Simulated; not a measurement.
**SCF settings study, Ni**

The cell (1 atom) is Ni as an experimental structure (space group Fm-3m). Source: COD entry 9012982; it may be a high-temperature, high-pressure or metastable form.

```
Ni
1.0
     0.00000    1.76735    1.76735
     1.76735    0.00000    1.76735
     1.76735    1.76735    0.00000
Ni
1
Direct
  0.00000 0.00000 0.00000
```

Site labels below count the atoms in this order, from 1.

These are results of DFT, PBE, PAW, plane waves, scalar-relativistic (development build ahead of 0.2.0), not measurements.

| Item | Value |
| --- | --- |
| Plane-wave cutoff | 420 eV |
| k-point mesh | 13×13×13 (Γ-centred) |
| Occupations | Gaussian smearing, 0.1 eV |
| Spin | collinear, starting moments Ni1 2.00 μB |

Moments by site are taken inside atomic spheres; the rest lies between them.

The starting density is a sum of atomic densities. β is the mixing step of the charge; the magnetisation has a step of its own, which the program sets unless it is named.

A small moment in a metal is sensitive to the mesh and the smearing. With one magnetic atom in the cell its copies can only be parallel; orders in a larger cell may lie lower. Only one magnetic start was run, with no search, so the state need not be the lowest.

Launched as:
```sh
dft run input.yaml --threads 2 --pin off --max-ram 5120MiB --backend cpu --events-out ev --progress --plain --runs-dir out
```

Machine: 2 threads of Arm Neoverse V2, with other jobs on the host.

One run per row. The search for lower states is off throughout, and rows that name a mixer don't switch to direct minimisation unless they say so. “A, then B” is a new run with the settings A changed by B. Counts include iterations that the program adds to test a close or to solve more bands, and some failed runs stop two short of their limit.

| settings | iteration limit | outcome | wall time (s) | result against the default run |
| --- | --- | --- | --- | --- |
| default SCF settings | default | converged in 10 iterations | 1.4 | reference |
| Anderson, β 0.5, backtracking line search | 60 | converged in 16 iterations | 1.4 | the same free energy |
| linear mixing, β 0.7, Kerker | 60 | not converged after 60 iterations | 8.2 | cycles |
| linear mixing, β 0.7, Kerker, then mixing history raised to 8 | 60 | converged in 15 iterations | 1.4 | the same free energy |
| linear mixing, β 0.7, Kerker, then preconditioner removed | 60 | not converged after 60 iterations | 9.7 | cycles |
| linear mixing, β 0.7, Kerker, then β lowered to 0.175 | 60 | converged in 60 iterations | 3 | the same free energy |
| linear mixing, β 0.7, Kerker, then a switch to direct minimisation allowed after 20 iterations, with a limit of 60 | 60 | converged in 27 iterations | 6.1 | the same free energy |
| linear mixing, β 0.1, no preconditioner | 60 | not converged after 60 iterations | 2.7 | slow |
| linear mixing, β 0.1, no preconditioner, then mixing history raised to 8 | 60 | converged in 20 iterations | 1.6 | the same free energy |
| linear mixing, β 0.1, no preconditioner, then iteration limit raised to 200 | 200 | converged in 108 iterations | 5.5 | the same free energy |
| linear mixing, β 0.1, no preconditioner, then β raised to 0.5 | 60 | not converged after 60 iterations | 7.6 | cycles |
| linear mixing, β 0.1, no preconditioner, then Kerker preconditioner added | 60 | not converged after 60 iterations | 2.6 | slow |
| Anderson, β 1.0, backtracking line search | 60 | converged in 13 iterations | 1.4 | the same free energy |
| Broyden, β 0.5, preconditioner LDOS | 60 | converged in 14 iterations | 1.4 | the same free energy |
| Broyden, β 0.9, history 3, no preconditioner | 60 | converged in 16 iterations | 1.7 | the same free energy |
| Anderson, β 3.0, history 8 | 60 | input refused | 0.02 | invalid value for `scf.mixing.beta`: must be finite and in (0, 1]; got 3 |
| Anderson, β 3.0, history 8, then β lowered to 0.75 | 60 | converged in 13 iterations | 1.3 | the same free energy |
| Broyden, β 0.4, magnetisation mixing 2.0 | 60 | converged in 15 iterations | 1.4 | the same free energy |
| Broyden, β 1.0, history 4, no preconditioner | 60 | converged in 14 iterations | 1.4 | the same free energy |
| 1 band beyond the filled ones | 60 | converged in 10 iterations | 1.1 | the same free energy |

With the default settings (MSR1 mixing, preconditioner none) the run converges, spin-polarised, site moments Ni1 0.67 μB, total 0.63 μB per cell, no gap on the k-mesh. At the default threshold and band count the same state takes 10 iterations at best (“default SCF settings”) and 108 at worst (“linear mixing, β 0.1, no preconditioner, then iteration limit raised to 200”). 6 of 20 runs gave no result.
